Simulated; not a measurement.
# TaRu (P4/mmm): notebook

One crystal, TaRu, is run at these levels: PBE, LDA, RPBE+D3(BJ); tasks: single point, relaxation of cell and atoms.

Everything below comes from runs of the program. Logs are shortened: lines on timing, memory, paths and dates and some standing lists are left out, and cuts for length are marked.

**1. Starting point**

It takes space group P4/mmm (No. 123, tetragonal). Conventional cell: a = 3.053 Å, b = 3.053 Å, c = 3.389 Å, α = 90.00°, β = 90.00°, γ = 90.00°. Ta (site symmetry 4/mmm) has 8 Ru at 2.74 Å and 4 Ta at 3.05 Å as nearest neighbours. Ru (site symmetry 4/mmm) has 8 Ta at 2.74 Å and 4 Ru at 3.05 Å as nearest neighbours.

**2. Single point, PBE**

input.yaml reads:

```yaml
crystal:
  lattice:
    - [3.053, 0.0, 0.0]
    - [0.0, 3.053, 0.0]
    - [0.0, 0.0, 3.389]
  atoms:
    - { symbol: Ta, position: [0.5, 0.5, 0.5] }
    - { symbol: Ru, position: [0.0, 0.0, 0.0] }
kpoints:
  mp_grid: { grid: [9, 9, 8] }
scf:
  occupations: { method: gaussian, width: 0.05 }
hamiltonian:
  xc: pbe
  pseudopotentials: { kind: all_electron, lapw: { basis_error: 0.001 } }
output:
  forces: true
  stress: true
  eigenvalues: true
```

Potentials or basis: all-electron LAPW, scalar-relativistic.

Run with:

```console
> dft run input.yaml --threads 1 --pin off --max-ram 3072MiB --backend cpu --events-out ev --progress --plain --runs-dir out
```

The program printed:

```text
Warning: RAYON_NUM_THREADS=1 ignored (pool sized by the plan → 1); use --threads N
LAPW: plane waves up to 8.488 Å⁻¹, error target 1.0e-3 eV per atom; small_component_spin mean_spin; Ru in spheres of 1.339 Å, 26 of its electrons in bands, Dirac shells []; Ta in spheres of 1.405 Å, 43 of its electrons in bands, Dirac shells [] (how accurate: hamiltonian.pseudopotentials.lapw.basis_error, Limitations)
Engine: dft, aarch64-unknown-linux-gnu
Pseudopotentials: kind: all_electron
Pseudopotential: Ta, LAPW, valence charge 43, lapw/all_electron/scalar/gaussian/Ta, Koelling and Harmon's equation, gaussian nucleus
Pseudopotential: Ru, LAPW, valence charge 26, lapw/all_electron/scalar/gaussian/Ru, Koelling and Harmon's equation, gaussian nucleus
Functional definition: PBE
  parameter kappa = 0.804
  parameter beta = 0.06672455060314922
  exchange = pbe_x(kappa = kappa, mu = beta*pi^2/3)
  correlation = pbe_c(beta = beta)
Crystal: 2 atoms, lattice volume = 31.588 Å³
Basis set: ecut = 274.51454254926375 eV, 329 PW (Γ), exchange–correlation at level 2
Bands: 42, of which v1, the nominal top of the filled ones, is band 35 counted from 1 (34 counted from 0)
Symmetry: 16 space group operations
Space group: P4/mmm (ITA 123), of the structure as read, at distance tolerance 3.2e-5 Å
k-points: 75 of 648
Non-local potential: Ta, projectors of the file, none
Non-local potential: Ru, projectors of the file, none
Initial density: superposition of atomic densities (chi_scale 0.1, normalization cell, long waves kept (reshape's long-wave potential 0.00 eV rms))
Initial wavefunctions: plane waves of lowest kinetic energy (no species holds an atomic orbital)
Functional: x = pbe(κ = 0.804, μ = 0.2195149727645171), c = pbe(β = 0.06672455060314922)
iter 1 solved again at ethr=1.42e-3 eV; its pass at ethr=1.00e-1 eV (dr2=9.81e-1 eV) is discarded
SCF iter   1: F=—  HF=-547865.823578 eV  |F-HF|=—  |Δ(HF+E_count)|=         —  Δρ=5.51e-2  dr2=9.83e-1  ethr=1.42e-3  ⟨swp⟩=2.0  Hψ=19269  notcnv=0
preconditioner: auto → Kerker (q_TF=auto, 3.108 Å⁻¹)  [metal: Δε(μ)=0.018 eV  Ē_g=21.054 eV  σ=0.050 eV  W_gap=0.19  n_scr=18 (ndim 8)  ℏωp=38.0 eV  f_vac=0.000  D(μ)=2.80/eV (n_scr^D=28)]
SCF iter   2: F=—  HF=-547866.104423 eV  |F-HF|=—  |Δ(HF+E_count)|=   2.81e-1  Δρ=7.59e-2  dr2=3.49e0  ethr=1.42e-3  ⟨swp⟩=2.5  Hψ=9638  notcnv=0
SCF iter   3: F=—  HF=-547864.975133 eV  |F-HF|=—  |Δ(HF+E_count)|=    1.13e0  Δρ=2.46e-2  dr2=2.90e-1  ethr=1.42e-3  ⟨swp⟩=2.0  Hψ=8850  notcnv=0
iter 4 solved again at ethr=3.10e-5 eV; its pass at ethr=4.21e-4 eV (dr2=2.14e-2 eV) is discarded
SCF iter   4: F=—  HF=-547864.899818 eV  |F-HF|=—  |Δ(HF+E_count)|=   7.53e-2  Δρ=7.41e-3  dr2=2.14e-2  ethr=3.10e-5  ⟨swp⟩=2.0  Hψ=15663  notcnv=0
SCF iter   5: F=—  HF=-547864.890760 eV  |F-HF|=—  |Δ(HF+E_count)|=         —  Δρ=5.41e-3  dr2=8.46e-3  ethr=3.10e-5  ⟨swp⟩=2.0  Hψ=9284  notcnv=0
the basis was enlarged: its passes take 377.9 KiB over the memory plan, 1 of 1 planned eigensolver slots
SCF iter   6: F=—  HF=-547864.894538 eV  |F-HF|=—  |Δ(HF+E_count)|=   3.78e-3  Δρ=3.57e-3  dr2=5.02e-3  ethr=1.23e-5  ⟨swp⟩=2.0  Hψ=9230  notcnv=0
SCF iter   7: F=—  HF=-547864.892515 eV  |F-HF|=—  |Δ(HF+E_count)|=   2.02e-3  Δρ=2.58e-3  dr2=3.57e-3  ethr=7.27e-6  ⟨swp⟩=2.0  Hψ=8867  notcnv=0
SCF iter   8: F=—  HF=-547864.891380 eV  |F-HF|=—  |Δ(HF+E_count)|=   1.14e-3  Δρ=4.62e-4  dr2=4.27e-5  ethr=5.17e-6  ⟨swp⟩=2.0  Hψ=8953  notcnv=0
SCF iter   9: F=—  HF=-547864.891371 eV  |F-HF|=—  |Δ(HF+E_count)|=   9.43e-6  Δρ=1.77e-4  dr2=9.29e-6  ethr=6.19e-8  ⟨swp⟩=2.0  Hψ=9287  notcnv=0
SCF iter  10: F=—  HF=-547864.891373 eV  |F-HF|=—  |Δ(HF+E_count)|=   2.73e-6  Δρ=1.50e-4  dr2=1.36e-5  ethr=1.35e-8  ⟨swp⟩=2.0  Hψ=9285  notcnv=0
SCF iter  11: F=—  HF=-547864.891370 eV  |F-HF|=—  |Δ(HF+E_count)|=   2.96e-6  Δρ=3.45e-5  dr2=7.34e-7  ethr=1.35e-8  ⟨swp⟩=2.0  Hψ=9285  notcnv=0
SCF iter  12: F=-547864.891370 eV  HF=-547864.891370 eV  |F-HF|=5.15e-8  |Δ(HF+E_count)|=   9.52e-8  Δρ=9.70e-6  dr2=5.24e-8  ethr=1.06e-9  ⟨swp⟩=2.0  Hψ=9285  notcnv=0
SCF 1 converged in 12 iterations: F = -547864.891370 eV  dr2 = 5.24e-8
SCF converged after 12 iterations
Free energy (F): -547864.891370 eV
Harris-Foulkes:  -547864.891370 eV  (|F-HF|=5.15e-8)
Internal energy: -547864.887737 eV  (E = F + TS)
E sigma→0 (E₀):  -547864.889554 eV
Entropy (-TS):   -0.003633 eV (-1.817 meV/atom)
Fermi energy:    25.981421 eV
--- Per-component energies (eV) ---
  E_band       = -6531.995062
  E_kinetic    = 602149.695326
  E_xc         = -12265.381348
  E_electrostatic = -1137749.201715  (all electrons and nuclei)
  E_smearing   = -0.003633  (= −TS)
  E_closure    = 0.000000  (closes the sum)
  E_atoms      = -547845.313447  (free atoms, spherical and without spin; not in F)
  Σ components = -547864.891370   (vs F -547864.891370, Δ=0.00e0)
  Basis errors (estimates in eV, not in F): energy 2.6e-4 per atom: plane waves 2.2e-4 (1.1e-4 summed), levels above the bands 0.0e0, relativity 6.3e-8, radial functions 4.1e-5, core shells 9.7e-7; eigenvalues (radial functions only) 4.3e-6; not estimated: angular momenta, meshes, grids; target (lapw.basis_error) 1.0e-3; muffin-tin radii Ru 1.339 Å, Ta 1.405 Å
--- Forces (eV/Å), atoms counted from 1 ---
  atom   1  Ta     0.00000000    -0.00000000     0.00000000
  atom   2  Ru    -0.00000000     0.00000000     0.00000000
  max |Σ_I F_I| component: 2.56e-30 eV/Å
--- Stress (GPa, compression-positive) ---
        3.014551       0.000000       0.000000
        0.000000       3.014551       0.000000
        0.000000       0.000000       4.100774
  P = ⅓ Tr σ = 3.3766 GPa (33.766 kbar)
--- Band table (eV; the first three rows and the last of 75) ---
  k-point 0: bands = ["-369.8366", "-369.8366", "-369.8358", "-243.8275", "-243.8197", "-243.7974", "-243.7974", "-243.7734", "-191.4031", "-191.3950", "-191.3924", "-191.3833", "-191.3833", "-47.0137", "-42.4631", "-17.0192", "-16.9684", "-16.9684", "-8.8925", "-8.7570", "-8.7570", "5.7184", "5.7192", "5.7192", "5.7282", "5.7353", "5.7353", "5.7375", "17.2711", "20.0794", "20.3037", "23.5645", "23.5645", "24.4151", "26.3831", "27.7202", "30.2646", "30.3683", "30.3683", "32.4213", "35.2324", "35.2324"]
  k-point 1: bands = ["-369.8366", "-369.8366", "-369.8358", "-243.8275", "-243.8197", "-243.7974", "-243.7974", "-243.7734", "-191.4031", "-191.3950", "-191.3924", "-191.3833", "-191.3833", "-47.0130", "-42.4630", "-17.0241", "-16.9666", "-16.9666", "-8.9218", "-8.7587", "-8.7587", "5.7166", "5.7195", "5.7195", "5.7275", "5.7356", "5.7356", "5.7371", "17.5717", "20.2831", "20.4538", "23.6105", "23.6105", "24.4969", "26.0296", "27.6697", "29.5919", "29.5919", "30.0899", "31.6043", "36.3419", "36.3419"]
  k-point 2: bands = ["-369.8366", "-369.8366", "-369.8358", "-243.8275", "-243.8197", "-243.7974", "-243.7974", "-243.7734", "-191.4031", "-191.3950", "-191.3924", "-191.3833", "-191.3833", "-47.0112", "-42.4627", "-17.0358", "-16.9625", "-16.9625", "-8.9922", "-8.7627", "-8.7627", "5.7123", "5.7199", "5.7199", "5.7260", "5.7361", "5.7366", "5.7366", "18.4123", "20.7837", "20.8908", "23.7541", "23.7541", "24.7132", "25.1426", "27.3425", "28.2586", "28.2586", "29.6577", "30.1225", "38.6472", "38.6472"]
  k-point 74: bands = ["-369.8366", "-369.8366", "-369.8358", "-243.8275", "-243.8197", "-243.7974", "-243.7974", "-243.7734", "-191.4031", "-191.3950", "-191.3924", "-191.3833", "-191.3833", "-46.9861", "-42.4191", "-17.0977", "-17.0963", "-17.0275", "-9.1523", "-9.1494", "-8.9979", "5.7151", "5.7152", "5.7207", "5.7267", "5.7307", "5.7309", "5.7492", "22.0670", "22.2501", "22.5004", "22.9776", "23.2890", "23.3193", "25.5530", "26.3212", "29.6386", "30.7007", "33.7968", "33.8196", "35.6262", "35.9356"]
```

It took 46 s on 1 thread of Arm Neoverse V1, shared host; peak memory 0.47 GiB.

Results:

```yaml
Free_energy: -547864.8914 eV
Pressure: 3.4 GPa
Band_gap_on_the_k_mesh: none (metal or under the smearing width)
```

The run has no spin-orbit coupling, so splittings on Ta are missing.

**3. Single point, LDA**

Edit input.yaml of step 2 so:

```diff
@@ -13,3 +13,3 @@
 hamiltonian:
-  xc: pbe
+  xc: lda
   pseudopotentials: { kind: all_electron, lapw: { basis_error: 0.001 } }
```

Potentials or basis: all-electron LAPW, scalar-relativistic.

Run with:

```console
> dft run input.yaml --threads 1 --pin off --max-ram 3072MiB --backend cpu --events-out ev --progress --plain --runs-dir out
```

It took 46 s on 1 thread of Arm Neoverse V1, shared host; peak memory 0.46 GiB.

Results (log left out):

- Free energy: -547495.0814 eV
- Pressure: -10.4 GPa
- Band gap on the k mesh: none (metal or under the smearing width)

Stress tensor (GPa, compression positive):
```
-10.96   0.00   0.00
  0.00 -10.96   0.00
  0.00   0.00  -9.16
```

Levels at points of the mesh, in eV from the Fermi level:
```tsv
k point	band 30	band 31	band 32	band 33	band 34	band 35	band 36	band 37	band 38	band 39
(0.00, 0.00, 0.00)	-5.89	-5.67	-2.41	-2.41	-1.54	0.39	1.72	4.26	4.38	4.38
(0.00, 0.00, -0.50)	-4.84	-3.93	-2.56	-1.84	-1.84	-0.86	0.00	0.74	0.74	2.96
```

**4. Relaxation of cell and atoms, RPBE+D3(BJ)**

Edit input.yaml of step 3 so:

```diff
@@ -11,5 +11,6 @@
 scf:
-  occupations: { method: gaussian, width: 0.05 }
+  occupations: { method: methfessel_paxton, width: 0.1 }
 hamiltonian:
-  xc: lda
+  xc: rpbe
+  dispersion: d3bj
   pseudopotentials: { kind: all_electron, lapw: { basis_error: 0.001 } }
@@ -18,2 +19,5 @@
   stress: true
-  eigenvalues: true
+relax:
+  f_tol: 0.01
+  max_steps: 60
+  cell: {}
```

Run with:

```console
> dft run input.yaml --threads 1 --pin off --max-ram 3072MiB --backend cpu --events-out ev --progress --plain --runs-dir out
```

It took 2.9 min on 1 thread of Arm Neoverse V1, shared host; peak memory 0.5 GiB.

Results (log left out):

```yaml
Free_energy: -547893.4618 eV
Relaxed_volume: 13.86 Å³/atom
Relaxed_cell: a = 2.935 Å, b = 2.935 Å, c = 3.220 Å, α = 90.00°, β = 90.00°, γ = 90.00°
Space_group_after_relaxing_to_0.05_Å: P4/mmm (No. 123)
Energy_gained_by_relaxing: 242.3 meV/atom
Ionic_steps: 6
Pressure_after_relaxing: 0.0 GPa
```

The path:
| step | energy change (eV) | largest force (eV/Å) | volume (Å³) |
| --- | --- | --- | --- |
| 1 | 0.0000 | 0.0000 | 31.59 |
| 2 | -0.4695 | 0.0000 | 27.17 |
| 3 | -0.4838 | 0.0000 | 27.83 |
| 4 | -0.4845 | 0.0000 | 27.73 |
| 5 | -0.4845 | 0.0000 | 27.73 |
| 6 | -0.4845 | 0.0000 | 27.73 |

Final structure:
```cif
data_structure
_symmetry_space_group_name_H-M 'P 1'
_symmetry_Int_Tables_number 1
_cell_length_a 2.9345
_cell_length_b 2.9345
_cell_length_c 3.2195
_cell_angle_alpha 90.000
_cell_angle_beta 90.000
_cell_angle_gamma 90.000
_cell_volume 27.73
loop_
_atom_site_label
_atom_site_type_symbol
_atom_site_fract_x
_atom_site_fract_y
_atom_site_fract_z
_atom_site_occupancy
Ta1 Ta 0.50000 0.50000 0.50000 1
Ru1 Ru 0.00000 0.00000 0.00000 1
```

Caveat: the volume moved by -12 % from the deposited cell, more than functionals usually miss.

**5. Overview**

```tsv
task	level	cell	cutoff (eV)	smearing	gap on the mesh (eV)	pressure (GPa)
single point	PBE	as given	275	gaussian 0.05 eV	none	3.4
single point	LDA	as given	274	gaussian 0.05 eV	none	-10.4
relaxation of cell and atoms	RPBE+D3(BJ)	relaxed	-	methfessel-paxton 0.1 eV	-	0.0
```

Alike in all rows: potentials or basis all-electron LAPW, scalar-relativistic; no spin polarisation; k mesh 9 × 9 × 8; basis error allowed 0.001 eV/atom.

Caveats: the volume moved by -12 % from the deposited cell, more than functionals usually miss (some runs).

Compare energies only between runs with the same functional and basis.
